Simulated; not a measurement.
# Cost of a DFT run on ScF3

```yaml
crystal:
  lattice:
    - [2.6222203749, 1.5139396393, 4.70307]
    - [-2.6222203749, 1.5139396393, 4.70307]
    - [0.0, -3.0278792786, 4.70307]
  atoms:
    - { symbol: Sc, position: [0.5, 0.5, 0.5] }
    - { symbol: Sc, position: [0.0, 0.0, 0.0] }
    - { symbol: F, position: [0.3523, 0.75, 0.1477] }
    - { symbol: F, position: [0.1477, 0.3523, 0.75] }
    - { symbol: F, position: [0.75, 0.1477, 0.3523] }
    - { symbol: F, position: [0.6477, 0.25, 0.8523] }
    - { symbol: F, position: [0.8523, 0.6477, 0.25] }
    - { symbol: F, position: [0.25, 0.8523, 0.6477] }
kpoints:
  mp_grid: { grid: [8, 8, 8] }
scf:
  occupations: { method: fermi_dirac, width: 0.01 }
hamiltonian:
  xc: r2scan
  pseudopotentials: { kind: paw }
output:
  forces: true
  stress: true
  populations: true
  efg: { quadrupole_moments_barn: { Sc: -0.22 }, contact_densities: true }
```

```sh
dft run input.yaml --threads 1 --pin off --max-ram 3072MiB --backend cpu --events-out ev --progress --plain --runs-dir out
```

It runs on 1 thread of Arm Neoverse V1 (aarch64; 8 cores open to the job, memory cap 3.0 GiB, no GPU), a shared host with a load of 0.7 a core.

(1) Estimate the wall time and the peak memory.

## Answers

(1) About 45 s of wall time (45 s of CPU time) and 0.91 GiB. The run holds 64 valence electrons in 40 bands, about 2831 plane waves a k-point and 65 irreducible k-points, and took 6 SCF iterations. Times on a shared host vary by tens of per cent.
